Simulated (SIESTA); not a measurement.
Crystal: MnPt.

```
CELL_PARAMETERS angstrom
2.83000 0.00000 0.00000
0.00000 2.83000 0.00000
0.00000 0.00000 3.66000
ATOMIC_POSITIONS crystal
Pt 0.50000 0.50000 0.50000
Mn 0.00000 0.00000 0.00000
```

Alike in all runs: program SIESTA 5.4.2; functional PBE; potentials or basis PseudoDojo 0.4 standard (PBE files); basis DZP (energy shift 0.003 Ry; two zetas on semicore shells); grid cutoff 800 Ry; energy shift 0.003 Ry; k mesh 9 × 9 × 7; occupations fermi-dirac, width 0.05 eV.

Problem. Only the start or the spin constraint differs. Which run ends lowest in energy?
A. collinear spin, ferromagnetic start of up to 4 μB; fixed moment 4
B. collinear spin, ferromagnetic start of up to 4 μB; fixed moment 2
C. collinear spin, ferromagnetic start of up to 4 μB; fixed moment 0
D. collinear spin, ferromagnetic start of up to 4 μB; fixed moment 1
E. collinear spin, ferromagnetic start of up to 4 μB; fixed moment 3
F. collinear spin, ferromagnetic start of up to 4 μB; fixed moment 5

Solution. A.

```tsv
start	free energy over the lowest (meV/atom)	net moment (μB)	site or absolute moments (μB)	gap
collinear spin, ferromagnetic start of up to 4 μB; fixed moment 3	147.4	3.00	Pt -0.14; Mn +3.14	-
collinear spin, ferromagnetic start of up to 4 μB; fixed moment 4	0.0	4.00	Pt +0.09; Mn +3.91	-
collinear spin, ferromagnetic start of up to 4 μB; fixed moment 0	544.8	0.00	-	-
collinear spin, ferromagnetic start of up to 4 μB; fixed moment 1	443.4	1.00	Pt -0.22; Mn +1.22	-
collinear spin, ferromagnetic start of up to 4 μB; fixed moment 5	144.5	5.00	Pt +0.51; Mn +4.49	-
collinear spin, ferromagnetic start of up to 4 μB; fixed moment 2	303.7	2.00	Pt -0.15; Mn +2.15	-
```

All polarised runs hold their moment fixed, so the table maps the energy against it. A still lower state may exist.

Caveats: the basis of atomic orbitals isn't converged, which shifts pressures, moduli and gaps; the total moment is fixed, so each spin has its own Fermi level; the moment is held away from its start (some runs); the starting moments collapsed, and a magnetic state may lie lower (some runs).

Cost: 6 timed runs behind this (PBE single point; inputs of 2 atoms) needed 2.2 to 5.9 min of wall time each (median 2.6 min), on one thread of Intel Xeon Platinum 8259CL (Skylake/Cascade Lake). Launch command of the longest: `siesta MnPt.fdf > MnPt.out 2>&1`. The hosts were shared with other jobs.
